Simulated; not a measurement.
Write the native input for the program that does the following.

```
Task                : relaxation of cell and atoms
Functional          : r2SCAN
Dispersion          : D3(BJ)-ATM
Potentials or basis : built-in PAW
Cutoff              : 500 eV (not typed: the program's choice for these potentials)
k mesh              : 8 × 8 × 8
Occupations         : fermi-dirac, width 0.05 eV
Spin                : no spin polarisation
```

CuCl2:

```xyz
3
Lattice="-2.2549 2.2549 6.8599 2.2549 -2.2549 6.8599 2.2549 2.2549 -6.8599" Properties=species:S:1:pos:R:3 pbc="T T T"
Cu    0.0000    0.0000    0.0000
Cl    2.2549    0.0000    0.0000
Cl    0.0000    2.2549    0.0000
```

Measurements of this composition are mostly on another form, of space group No. 12.

The input as run:

input.yaml

```yaml
crystal:
  lattice:
    - [-2.254859, 2.254859, 6.859903]
    - [2.254859, -2.254859, 6.859903]
    - [2.254859, 2.254859, -6.859903]
  atoms:
    - { symbol: Cu, position: [0.0, 0.0, 0.0] }
    - { symbol: Cl, position: [0.0, 0.5, 0.5] }
    - { symbol: Cl, position: [0.5, 0.0, 0.5] }
hamiltonian:
  xc: r2scan
  pseudopotentials: { kind: paw }
  dispersion: d3bjatm
kpoints:
  mp_grid: { grid: [8, 8, 8] }
scf:
  occupations: { method: fermi_dirac, width: 0.05 }
output:
  forces: true
  stress: true
  eigenvalues: true
relax:
  f_tol: 0.01
  max_steps: 40
  cell: { stress_tol: 0.05 }
```

Potentials or basis: built-in PAW.

Command:

```bash
$ dft run input.yaml --threads 2 --pin off --max-ram 5632MiB --backend cpu --events-out ev --progress --plain --runs-dir out
```

It gave:

The relaxed volume is 24.51 Å³/atom. The relaxed cell is a = 4.841 Å, b = 4.841 Å, c = 4.841 Å, α = 124.83°, β = 124.83°, γ = 81.82°. The space group after relaxing (to 0.05 Å) is I4/mmm (No. 139). The energy gained by relaxing is 67.4 meV/atom and the ionic steps are 16. The pressure after relaxing is 0.0 GPa. The band gap on the k mesh is none (metal or under the smearing width).

Caveat: the volume moved by over 15 %; the plane-wave basis is chosen anew once the cell has moved, so the energies of steps on either side of that aren't comparable; an odd number of electrons without spin polarisation forces a metal; a magnetic or distorted state may lie lower; the run has no spin polarisation; semilocal functionals often make such compounds metallic where correlation or magnetic order opens a gap, which also shifts bond lengths; pairwise dispersion overbinds metals, which lowers pressure and volume; the PAW data sets come from PBE, with cores solved anew for the run's functional, which leaves a small shift of forces and pressure.

It took 6 min on 2 threads of AMD EPYC 7R43 64-Core Processor (Zen 3) (shared host), peak memory 0.92 GiB.
